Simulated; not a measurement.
# Ge: pressure against volume

How stiff is Ge, and at what volume does the pressure vanish? The cell is scaled evenly, atoms carried along, and solved with LAPW, PAW and all-electron datasets made for the crystal.

Program: an electronic-structure code. Level of theory: DFT r²SCAN, scalar-relativistic. These are calculated values, not measurements.

**What was measured.**

The values are for bulk germanium in the cubic diamond structure (Fd-3m); all but the Raman line are taken from reference works and serve as general guides rather than fine tests. The room-temperature lattice constant is 0.5658 nm [5] and the density at 298 K is 5.3234 g/cm³ [6]; the two agree to within 0.1%. At room temperature the linear thermal expansion coefficient is 5.8 × 10⁻⁶ /K and the specific heat is 0.31 J/(g K) [7]. The room-temperature elastic constants are C11 = 1.289, C12 = 0.483 and C44 = 0.671, in units of 10¹² dyn/cm² [3]. Coherent inelastic neutron scattering at room temperature puts the zone-centre optical phonon at 9.02 ± 0.02 THz [1]. Micro-Raman scattering with 488 nm excitation gives 301 cm⁻¹ for the same mode in a bulk reference sample [8], which agrees within the neutron uncertainty. At X the neutron frequencies are 2.38 ± 0.02 THz (TA), 7.14 ± 0.02 THz (the degenerate LA/LO mode) and 8.17 ± 0.03 THz (TO) [1]. At L they are 1.87 ± 0.02 THz (TA), 6.63 ± 0.04 THz (LA), 7.27 ± 0.02 THz (the optical mode of L1 symmetry) and 8.55 ± 0.03 THz (TO) [1].

The fundamental gap is indirect, from Γ8 to L6, and magnetotransmission at 1.5 K gives 0.744 ± 0.001 eV [4]. The 1S indirect exciton, measured at 2.1 and 5.1 K, lies at 0.74046 ± 0.00003 eV [4], lower by the exciton binding energy of roughly 4 meV, so it is not itself the band gap. The direct gap at Γ, from magnetoabsorption, is 0.898 ± 0.001 eV at 1.5 K and 0.805 ± 0.001 eV at 293 K [4], a fall of 0.093 eV on warming. Electroreflectance at 10 K gives a valence-band spin-orbit splitting of 0.297 eV [4]. A static calculation without spin-orbit coupling misses the rise of the valence-band top by a third of this splitting, about 0.1 eV, as well as the zero-point lowering of the gaps, and both omissions make its gaps larger. The pressure coefficients are 5 × 10⁻⁶ eV cm²/kgf for the indirect gap and 12 × 10⁻⁶ eV cm²/kgf for the direct gap [9], or about 0.05 and 0.12 eV/GPa. The static dielectric constant at room temperature is 16.0 [7].

Cyclotron and magnetophonon resonance over 30–100 K give electron masses at the L minimum of 0.0807 ± 0.0008 m0 (transverse) and 1.57 ± 0.03 m0 (longitudinal) [2]. At 30 K the electron mass at Γ is 0.0380 ± 0.0005 m0 from piezomagnetoreflectance, and the split-off hole mass is 0.095 ± 0.007 m0 from piezomagnetoabsorption [2]. Cyclotron resonance at 4 K, with the field along [100], [110] and [111] in turn, gives heavy-hole masses of 0.284 ± 0.001, 0.352 ± 0.004 and 0.376 ± 0.001 m0, and light-hole masses of 0.0438 ± 0.0003, 0.0430 ± 0.0003 and 0.0426 ± 0.0002 m0 [2]. These hole masses describe orbits around the field direction, not the band curvature along it.

Sources

[1] a printed reference work, on heat capacities and phonon frequencies of group IV semiconductors
[2] a printed reference work, on effective masses and transport in group IV semiconductors
[3] a printed reference work, on silicon and semiconductor properties for mechanical sensors
[4] a printed reference work, on band gaps and excitons of Group IV semiconductors
[5] a printed reference work, on introduction to compound semiconductors and their properties
[6] a printed reference work, on unit conversions and silicon and germanium properties
[7] a printed reference work, on semiconductor property tables for germanium, silicon, gallium arsenide
[8] "Defect-free high Sn-content GeSn on insulator grown by rapid melting growth" (2016, doi:10.1038/srep38386)
[9] a printed reference work, on pressure dependence of semiconductor energy gaps

Compared below:

“Sub-monolayer structures of Ag overlayers on Ge(111): experimental observations and first-principles study”, 2019, arxiv:1908.00180 quotes, for a bulk crystal of Ge: bulk modulus 75.8 GPa.

The runs below are set against these values where they give the same quantity.

### Step 1. Starting point

It takes space group Fd-3m (No. 227, cubic). The conventional cell has a = 5.675 Å, b = 5.675 Å, c = 5.675 Å, α = 90.00°, β = 90.00°, γ = 90.00°. Ge (site symmetry -43m) has 4 Ge at 2.46 Å as nearest neighbours.

Structure file:

```cif
data_structure
_symmetry_space_group_name_H-M 'P 1'
_symmetry_Int_Tables_number 1
_cell_length_a 4.0127
_cell_length_b 4.0127
_cell_length_c 4.0127
_cell_angle_alpha 60.000
_cell_angle_beta 60.000
_cell_angle_gamma 60.000
_cell_volume 45.69
loop_
_atom_site_label
_atom_site_type_symbol
_atom_site_fract_x
_atom_site_fract_y
_atom_site_fract_z
_atom_site_occupancy
Ge1 Ge 0.00000 0.00000 0.00000 1
Ge2 Ge 0.25000 0.25000 0.25000 1
```

Structure from a Materials Project entry, not relaxed further.

Atoms are numbered in the order of the input: Ge1, Ge2.

### Step 2. Volume × 0.9405, LAPW

input.yaml reads:

```yaml
crystal:
  lattice:
    - [0.0, 2.7799969114, 2.7799969114]
    - [2.7799969114, 0.0, 2.7799969114]
    - [2.7799969114, 2.7799969114, 0.0]
  atoms:
    - { symbol: Ge, position: [0.0, 0.0, 0.0] }
    - { symbol: Ge, position: [0.25, 0.25, 0.25] }
kpoints:
  mp_grid: { grid: [11, 11, 11] }
scf:
  occupations: { method: fermi_dirac, width: 0.05 }
hamiltonian:
  xc: r2scan
  pseudopotentials: { kind: all_electron, lapw: { basis_error: 0.001 } }
output:
  forces: true
  stress: true
  eigenvalues: true
```

The program printed (excerpt; [...] marks lines left out):

```text
LAPW: plane waves up to 9.314 Å⁻¹, error target 1.0e-3 eV per atom; small_component_spin mean_spin; Ge in spheres of 1.204 Å, 22 of its electrons in bands, Dirac shells []
[...]
Pseudopotentials: kind: all_electron
Pseudopotential: Ge, LAPW, valence charge 22, Koelling and Harmon's equation, gaussian nucleus
Functional definition: r2SCAN
[...]
Crystal: 2 atoms, lattice volume = 42.970 Å³
Basis set: ecut = 330.4841803755886 eV, 561 PW (Γ), exchange–correlation at level 3
Bands: 27, of which v1, the nominal top of the filled ones, is band 22 counted from 1 (21 counted from 0)
Symmetry: 48 space group operations
Space group: Fd-3m (ITA 227), of the structure as read, at distance tolerance 3.5e-5 Å
k-points: 56 of 1331
[...]
SCF iter   1: F=—  HF=-114252.307125 eV  |F-HF|=—  |Δ(HF+E_count)|=         —  Δρ=3.15e-2  dr2=4.85e-1  dr2_τ=2.17e-2  ethr=1.10e-3  ⟨swp⟩=2.1  Hψ=9288  notcnv=0
[...]
the basis was enlarged: its passes take 673.0 KiB over the memory plan, 1 of 1 planned eigensolver slots
[...]
SCF iter   6: F=-114252.349852 eV  HF=-114252.349852 eV  |F-HF|=6.37e-8  |Δ(HF+E_count)|=   3.97e-6  Δρ=9.38e-6  dr2=3.63e-8  dr2_τ=6.30e-8  ethr=2.00e-9  ⟨swp⟩=3.0  Hψ=4430  notcnv=0
[...]
SCF converged after 6 iterations
Free energy (F): -114252.349852 eV
[...]
E sigma→0 (E₀):  -114252.349847 eV
Entropy (-TS):   -0.000010 eV (-0.005 meV/atom)
Fermi energy:    10.882301 eV
[...]
--- Forces (eV/Å), atoms counted from 1 ---
  atom   1  Ge    -0.00000000     0.00000000     0.00000000
  atom   2  Ge     0.00000000     0.00000000    -0.00000000
[...]
--- Stress (GPa, compression-positive) ---
        5.150688       0.000000      -0.000000
        0.000000       5.150688      -0.000000
       -0.000000      -0.000000       5.150688
  P = ⅓ Tr σ = 5.1507 GPa (51.507 kbar)
--- Band table (eV; the first three rows and the last of 56) ---
[...]
```

Wall time 20 s (1 thread, shared host).

Read from it: pressure 5.15 GPa; gap on the k mesh 0.66 eV (an odd mesh misses the zone boundary).

### Step 3. Volume × 0.9405, PAW

input.yaml: that of step 2 with these lines changed.

```diff
@@ -14,3 +14,3 @@
   xc: r2scan
-  pseudopotentials: { kind: all_electron, lapw: { basis_error: 0.001 } }
+  pseudopotentials: { kind: paw }
 output:
@@ -19 +19,2 @@
   eigenvalues: true
+  efg: { contact_densities: true }
```

The program printed (excerpt; [...] marks lines left out):

```text
[...]
Pseudopotentials: kind: paw
Pseudopotential: Ge, paw, valence charge 14, recommended cutoff 500 eV (meta_gga)
[... 1 set-up line as earlier in the session ...]
[...]
Crystal: 2 atoms, lattice volume = 42.970 Å³
Basis set: ecut = 500 eV, 1067 PW (Γ), exchange–correlation on 120×120×120 points (64 copies of the dense FFT grid, shifted against one another)
Bands: 18, of which v1, the nominal top of the filled ones, is band 14 counted from 1 (13 counted from 0)
[... 2 set-up lines as earlier in the session ...]
k-points: 56 of 1331
[...]
SCF iter   1: F=—  HF=-8605.760011 eV  |F-HF|=—  |Δ(HF+E_count)|=         —  Δρ=6.64e-3  dr2=6.51e-3  dr2_τ=5.67e-3  ethr=1.77e-3  ⟨swp⟩=6.0  Hψ=4803  notcnv=0
[...]
  atom   1  Ge    -0.00000000     0.00000000    -0.00000000
  atom   2  Ge     0.00000000     0.00000000     0.00000000
[...]
--- Stress (GPa, compression-positive) ---
        5.056686      -0.000000      -0.000000
       -0.000000       5.056686      -0.000000
        0.000000      -0.000000       5.056686
  P = ⅓ Tr σ = 5.0567 GPa (50.567 kbar)
--- PAW observables at the nuclei: V_zz in 10²¹ V/m², potentials from the cell's mean, atoms counted from 1 ---
  atom   1  Ge V_zz =    +0.000000   η = 0.0000   by run symmetry: forbidden
            electrostatic potential = -4322.824583 V   contact ρ = 210064.191076 e/Å³
  atom   2  Ge V_zz =    -0.000000   η = 0.0000   by run symmetry: forbidden
            electrostatic potential = -4322.824583 V   contact ρ = 210064.191076 e/Å³
--- Band table (eV; the first three rows and the last of 56) ---
  k-point 0: bands = ["-16.4024", "-16.4024", "-16.4024", "-16.3586", "-16.3586", "-16.1072", "-16.1072", "-16.1072", "-16.0821", "-16.0821", "-4.6286", "9.0965", "9.0965", "9.0965", "10.0606", "11.8405", "11.8405", "11.8405"]
[...]
```

It took 6.9 s on 1 thread, shared host.

In short: pressure 5.06 GPa; gap on the k mesh 0.67 eV (an odd mesh misses the zone boundary).

### Step 4. Volume × 0.9405, crystal datasets

input.yaml: that of step 3 with these lines changed.

```diff
@@ -14,3 +14,3 @@
   xc: r2scan
-  pseudopotentials: { kind: paw }
+  pseudopotentials: { kind: all_electron, datasets: crystal }
 output:
```

The program printed (excerpt; [...] marks lines left out):

```text
[...]
[... 1 set-up line as earlier in the session ...]
Pseudopotential: Ge, paw, valence charge 14, recommended cutoff 320 eV (normal), Koelling and Harmon's equation, gaussian nucleus
[... 1 set-up line as earlier in the session ...]
[...]
Crystal: 2 atoms, lattice volume = 42.970 Å³
Basis set: ecut = 320 eV, 537 PW (Γ), exchange–correlation on 96×96×96 points (27 copies of the dense FFT grid, shifted against one another)
Bands: 18, of which v1, the nominal top of the filled ones, is band 14 counted from 1 (13 counted from 0)
[... 2 set-up lines as earlier in the session ...]
k-points: 56 of 1331
[...]
SCF iter   1: F=—  HF=-114252.369732 eV  |F-HF|=—  |Δ(HF+E_count)|=         —  Δρ=3.66e-2  dr2=5.38e-1  dr2_τ=9.37e-3  ethr=1.90e-3  ⟨swp⟩=3.1  Hψ=5159  notcnv=0
[...]
  atom   1  Ge    -0.00000000    -0.00000000    -0.00000000
  atom   2  Ge    -0.00000000    -0.00000000     0.00000000
[...]
--- Stress (GPa, compression-positive) ---
        5.151176      -0.000000       0.000000
        0.000000       5.151176       0.000000
        0.000000       0.000000       5.151176
  P = ⅓ Tr σ = 5.1512 GPa (51.512 kbar)
--- PAW observables at the nuclei: V_zz in 10²¹ V/m², potentials from the cell's mean, atoms counted from 1 ---
  atom   1  Ge V_zz =    +0.000000   η = 0.0000   by run symmetry: forbidden
            electrostatic potential = -4322.703970 V   contact ρ = 209998.374281 e/Å³
  atom   2  Ge V_zz =    +0.000000   η = 0.0000   by run symmetry: forbidden
            electrostatic potential = -4322.703970 V   contact ρ = 209998.374281 e/Å³
--- Band table (eV; the first three rows and the last of 56) ---
  k-point 0: bands = ["-14.9596", "-14.9596", "-14.9596", "-14.9167", "-14.9167", "-14.6654", "-14.6654", "-14.6654", "-14.6414", "-14.6414", "-3.1456", "10.5797", "10.5797", "10.5797", "11.5472", "13.3186"]
[...]
```

It took 15 s on 1 thread, shared host.

Result: pressure 5.15 GPa; gap on the k mesh 0.66 eV (an odd mesh misses the zone boundary).

### Step 5. Volume × 0.98, LAPW

input.yaml reads:

```yaml
crystal:
  lattice:
    - [0.0, 2.8183833986, 2.8183833986]
    - [2.8183833986, 0.0, 2.8183833986]
    - [2.8183833986, 2.8183833986, 0.0]
  atoms:
    - { symbol: Ge, position: [0.0, 0.0, 0.0] }
    - { symbol: Ge, position: [0.25, 0.25, 0.25] }
kpoints:
  mp_grid: { grid: [11, 11, 11] }
scf:
  occupations: { method: fermi_dirac, width: 0.05 }
hamiltonian:
  xc: r2scan
  pseudopotentials: { kind: all_electron, lapw: { basis_error: 0.001 } }
output:
  forces: true
  stress: true
  eigenvalues: true
```

The program printed (excerpt; [...] marks lines left out):

```text
LAPW: plane waves up to 9.154 Å⁻¹, error target 1.0e-3 eV per atom; small_component_spin mean_spin; Ge in spheres of 1.220 Å, 22 of its electrons in bands, Dirac shells []
[...]
[... 3 set-up lines as earlier in the session ...]
[...]
Crystal: 2 atoms, lattice volume = 44.774 Å³
Basis set: ecut = 319.2911559024536 eV, 561 PW (Γ), exchange–correlation at level 3
Bands: 27, of which v1, the nominal top of the filled ones, is band 22 counted from 1 (21 counted from 0)
[... 1 set-up line as earlier in the session ...]
Space group: Fd-3m (ITA 227), of the structure as read, at distance tolerance 3.6e-5 Å
k-points: 56 of 1331
[...]
SCF iter   1: F=—  HF=-114252.345070 eV  |F-HF|=—  |Δ(HF+E_count)|=         —  Δρ=2.98e-2  dr2=4.55e-1  dr2_τ=1.82e-2  ethr=1.03e-3  ⟨swp⟩=2.1  Hψ=9277  notcnv=0
[...]
the basis was enlarged: its passes take 515.6 KiB over the memory plan, 1 of 1 planned eigensolver slots
[...]
SCF iter   7: F=-114252.386926 eV  HF=-114252.386926 eV  |F-HF|=1.05e-9  |Δ(HF+E_count)|=   1.33e-7  Δρ=8.77e-7  dr2=1.85e-10  dr2_τ=3.65e-9  ethr=4.10e-11  ⟨swp⟩=3.0  Hψ=4430  notcnv=0
[...]
SCF converged after 7 iterations
Free energy (F): -114252.386926 eV
[...]
E sigma→0 (E₀):  -114252.386911 eV
Entropy (-TS):   -0.000030 eV (-0.015 meV/atom)
Fermi energy:    10.186463 eV
[...]
--- Forces (eV/Å), atoms counted from 1 ---
  atom   1  Ge     0.00000000     0.00000000    -0.00000000
  atom   2  Ge     0.00000000     0.00000000     0.00000000
[...]
--- Stress (GPa, compression-positive) ---
        1.581092       0.000000       0.000000
        0.000000       1.581092      -0.000000
        0.000000      -0.000000       1.581092
  P = ⅓ Tr σ = 1.5811 GPa (15.811 kbar)
--- Band table (eV; the first three rows and the last of 56) ---
[...]
```

Wall time 21 s (1 thread, shared host).

In short: pressure 1.58 GPa; gap on the k mesh 0.52 eV (an odd mesh misses the zone boundary).

### Step 6. Volume × 0.98, PAW

input.yaml: that of step 5 with these lines changed.

```diff
@@ -14,3 +14,3 @@
   xc: r2scan
-  pseudopotentials: { kind: all_electron, lapw: { basis_error: 0.001 } }
+  pseudopotentials: { kind: paw }
 output:
@@ -19 +19,2 @@
   eigenvalues: true
+  efg: { contact_densities: true }
```

The program printed (excerpt; [...] marks lines left out):

```text
[...]
[... 3 set-up lines as earlier in the session ...]
[...]
Crystal: 2 atoms, lattice volume = 44.774 Å³
Basis set: ecut = 500 eV, 1139 PW (Γ), exchange–correlation on 120×120×120 points (64 copies of the dense FFT grid, shifted against one another)
Bands: 18, of which v1, the nominal top of the filled ones, is band 14 counted from 1 (13 counted from 0)
[... 2 set-up lines as earlier in the session ...]
k-points: 56 of 1331
[...]
SCF iter   1: F=—  HF=-8605.798525 eV  |F-HF|=—  |Δ(HF+E_count)|=         —  Δρ=6.51e-3  dr2=6.10e-3  dr2_τ=4.76e-3  ethr=1.77e-3  ⟨swp⟩=6.0  Hψ=4803  notcnv=0
[...]
  atom   1  Ge    -0.00000000     0.00000000     0.00000000
  atom   2  Ge    -0.00000000     0.00000000     0.00000000
[...]
--- Stress (GPa, compression-positive) ---
        1.512178      -0.000000       0.000000
       -0.000000       1.512178       0.000000
        0.000000      -0.000000       1.512178
  P = ⅓ Tr σ = 1.5122 GPa (15.122 kbar)
--- PAW observables at the nuclei: V_zz in 10²¹ V/m², potentials from the cell's mean, atoms counted from 1 ---
  atom   1  Ge V_zz =    +0.000000   η = 0.0000   by run symmetry: forbidden
            electrostatic potential = -4322.212225 V   contact ρ = 210065.560390 e/Å³
  atom   2  Ge V_zz =    +0.000000   η = 0.0000   by run symmetry: forbidden
            electrostatic potential = -4322.212225 V   contact ρ = 210065.560390 e/Å³
--- Band table (eV; the first three rows and the last of 56) ---
  k-point 0: bands = ["-16.9043", "-16.9043", "-16.9043", "-16.8638", "-16.8638", "-16.6372", "-16.6372", "-16.6372", "-16.6170", "-16.6170", "-4.8601", "8.5283", "8.5283", "8.5283", "9.0814", "11.2588", "11.2588", "11.2588"]
[...]
```

Wall time 6.9 s (1 thread, shared host).

This run gives: pressure 1.51 GPa; gap on the k mesh 0.52 eV (an odd mesh misses the zone boundary).

### Step 7. Volume × 1.02, LAPW

input.yaml reads:

```yaml
crystal:
  lattice:
    - [0.0, 2.856218563, 2.856218563]
    - [2.856218563, 0.0, 2.856218563]
    - [2.856218563, 2.856218563, 0.0]
  atoms:
    - { symbol: Ge, position: [0.0, 0.0, 0.0] }
    - { symbol: Ge, position: [0.25, 0.25, 0.25] }
kpoints:
  mp_grid: { grid: [11, 11, 11] }
scf:
  occupations: { method: fermi_dirac, width: 0.05 }
hamiltonian:
  xc: r2scan
  pseudopotentials: { kind: all_electron, lapw: { basis_error: 0.001 } }
output:
  forces: true
  stress: true
  eigenvalues: true
```

The program printed (excerpt; [...] marks lines left out):

```text
LAPW: plane waves up to 9.002 Å⁻¹, error target 1.0e-3 eV per atom; small_component_spin mean_spin; Ge in spheres of 1.237 Å, 22 of its electrons in bands, Dirac shells []
[...]
[... 3 set-up lines as earlier in the session ...]
[...]
Crystal: 2 atoms, lattice volume = 46.602 Å³
Basis set: ecut = 308.7406128574664 eV, 537 PW (Γ), exchange–correlation at level 3
Bands: 27, of which v1, the nominal top of the filled ones, is band 22 counted from 1 (21 counted from 0)
[... 2 set-up lines as earlier in the session ...]
k-points: 56 of 1331
[...]
SCF iter   1: F=—  HF=-114252.346344 eV  |F-HF|=—  |Δ(HF+E_count)|=         —  Δρ=2.82e-2  dr2=4.26e-1  dr2_τ=1.55e-2  ethr=9.67e-4  ⟨swp⟩=2.1  Hψ=9283  notcnv=0
[...]
the basis was enlarged: its passes take 426.2 KiB over the memory plan, 1 of 1 planned eigensolver slots
[...]
SCF iter   6: F=-114252.387897 eV  HF=-114252.387897 eV  |F-HF|=4.63e-8  |Δ(HF+E_count)|=   6.67e-7  Δρ=3.75e-6  dr2=5.55e-9  dr2_τ=1.09e-8  ethr=1.77e-11  ⟨swp⟩=3.0  Hψ=4989  notcnv=0
[...]
SCF converged after 6 iterations
Free energy (F): -114252.387897 eV
[...]
E sigma→0 (E₀):  -114252.387820 eV
Entropy (-TS):   -0.000155 eV (-0.077 meV/atom)
Fermi energy:    9.483610 eV
[...]
--- Forces (eV/Å), atoms counted from 1 ---
  atom   1  Ge     0.00000000     0.00000000     0.00000000
  atom   2  Ge    -0.00000000     0.00000000     0.00000000
[...]
--- Stress (GPa, compression-positive) ---
       -1.285446      -0.000000      -0.000000
       -0.000000      -1.285446       0.000000
       -0.000000       0.000000      -1.285446
  P = ⅓ Tr σ = -1.2854 GPa (-12.854 kbar)
--- Band table (eV; the first three rows and the last of 56) ---
[...]
```

It took 20 s on 1 thread, shared host.

Read from it: pressure -1.29 GPa; gap on the k mesh 0.17 eV (an odd mesh misses the zone boundary).

### Step 8. Volume × 1.02, PAW

input.yaml: that of step 7 with these lines changed.

```diff
@@ -14,3 +14,3 @@
   xc: r2scan
-  pseudopotentials: { kind: all_electron, lapw: { basis_error: 0.001 } }
+  pseudopotentials: { kind: paw }
 output:
@@ -19 +19,2 @@
   eigenvalues: true
+  efg: { contact_densities: true }
```

The program printed (excerpt; [...] marks lines left out):

```text
[...]
[... 3 set-up lines as earlier in the session ...]
[...]
Crystal: 2 atoms, lattice volume = 46.602 Å³
Basis set: ecut = 500 eV, 1243 PW (Γ), exchange–correlation on 120×120×120 points (64 copies of the dense FFT grid, shifted against one another)
Bands: 18, of which v1, the nominal top of the filled ones, is band 14 counted from 1 (13 counted from 0)
[... 2 set-up lines as earlier in the session ...]
k-points: 56 of 1331
[...]
SCF iter   1: F=—  HF=-8605.800992 eV  |F-HF|=—  |Δ(HF+E_count)|=         —  Δρ=6.39e-3  dr2=5.93e-3  dr2_τ=4.02e-3  ethr=1.77e-3  ⟨swp⟩=6.0  Hψ=4796  notcnv=0
[...]
  atom   1  Ge     0.00000000     0.00000000    -0.00000000
  atom   2  Ge     0.00000000     0.00000000    -0.00000000
[...]
--- Stress (GPa, compression-positive) ---
       -1.331339       0.000000      -0.000000
       -0.000000      -1.331339      -0.000000
       -0.000000       0.000000      -1.331339
  P = ⅓ Tr σ = -1.3313 GPa (-13.313 kbar)
--- PAW observables at the nuclei: V_zz in 10²¹ V/m², potentials from the cell's mean, atoms counted from 1 ---
  atom   1  Ge V_zz =    +0.000000   η = 0.0000   by run symmetry: forbidden
            electrostatic potential = -4321.637937 V   contact ρ = 210067.098003 e/Å³
  atom   2  Ge V_zz =    +0.000000   η = 0.0000   by run symmetry: forbidden
            electrostatic potential = -4321.637937 V   contact ρ = 210067.098003 e/Å³
--- Band table (eV; the first three rows and the last of 56) ---
  k-point 0: bands = ["-17.3786", "-17.3786", "-17.3786", "-17.3414", "-17.3414", "-17.1368", "-17.1368", "-17.1368", "-17.1206", "-17.1206", "-5.0766", "7.9993", "7.9993", "7.9993", "8.1637", "10.7132", "10.7132", "10.7132"]
[...]
```

Wall time 7.6 s (1 thread, shared host).

Result: pressure -1.33 GPa; gap on the k mesh 0.16 eV (an odd mesh misses the zone boundary).

(Part 1 of 2 ends here.)
